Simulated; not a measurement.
ScCuW2O8: a ladder of calculations

Cell of run 1: a Materials Project structure (computed, not necessarily an observed phase), atoms as given.

Space group C2/c (No. 15); a = 9.6487, b = 11.6651, c = 5.0855 Å, β = 91.01°.

| site | Wyckoff | site symmetry | x | y | z |
| --- | --- | --- | --- | --- | --- |
| Sc | 4e | 2 | 0.5000 | 0.3311 | 0.2500 |
| Cu | 4e | 2 | 0.5000 | 0.8327 | 0.2500 |
| W | 8f | 1 | 0.2540 | 0.0848 | 0.2491 |
| O9 | 8f | 1 | 0.3775 | 0.3189 | 0.9044 |
| O13 | 8f | 1 | 0.8589 | 0.9433 | 0.4347 |
| O17 | 8f | 1 | 0.3777 | 0.1891 | 0.3887 |
| O21 | 8f | 1 | 0.6448 | 0.9480 | 0.0685 |

One atom of each set is listed; the run and its k-mesh use a cell of 24 atoms with edges of 7.57, 7.57, 5.09 Å.

All runs are DFT with the program (plane waves and PAW, scalar-relativistic unless spin–orbit coupling is named, Γ-centred meshes, Fermi–Dirac smearing where given) in this cell.

Run 1: PBE, atoms as given; 420 eV, 3×3×4 k-points, smearing 0.02 eV.
Run 2: r2SCAN, atoms as given; 500 eV, 3×3×4 k-points, smearing 0.02 eV.
Run 3: PBE, atoms as given; 550 eV, 3×3×4 k-points, smearing 0.02 eV.

| run | W V_zz (η) | O9 V_zz (η) | O13 V_zz (η) | O17 V_zz (η) | O21 V_zz (η) |
| --- | --- | --- | --- | --- | --- |
| 1 | 11.74 (0.28) | -2.43 (0.74) | -3.60 (0.36) | -1.84 (0.82) | -3.95 (0.56) |
| 2 | ? | ? | ? | ? | ? |
| 3 | 11.75 (0.28) | -2.44 (0.74) | -3.61 (0.36) | -1.85 (0.81) | -3.95 (0.56) |

V_zz in 10²¹ V/m²; 5 of the 7 sets of like atoms are followed.

Q: Estimate the row of run 2.

A: W: 11.94 (0.25); O9: -2.52 (0.76); O13: -3.72 (0.44); O17: -1.90 (0.75); O21: -4.06 (0.51). It lies nearest to run 3, from whose tensors on these sites it differs by 0.43 at most (largest principal value of the difference, on W). Taken one at a time, the functional (r2SCAN with its higher cutoff) moves the tensors on these sites by up to 0.44 (largest principal value of the change, on W), the cutoff by 0.01.

Without spin–orbit coupling the gradients at and beside W can be off by some per cent, at some sites by more. In runs 1, 2, 3 the atoms aren't at the calculated equilibrium (largest force 0.95, 1.3, 0.95 eV/Å). The cell isn't the equilibrium one in runs 1, 2, 3 (calculated pressure -6, -12, -6 GPa), and the entry's cell may itself be off.

Cost: 3 timed runs behind this (inputs of 24 atoms) took 76 s to 2.2 min of wall time each, on one thread of Intel Xeon Platinum 8259CL (Skylake/Cascade Lake). Launch command: `dft run input.yaml --threads 1 --pin off --max-ram 2560MiB --backend cpu --events-out ev --progress --plain --runs-dir out`. The hosts were shared, and the program was a development build.
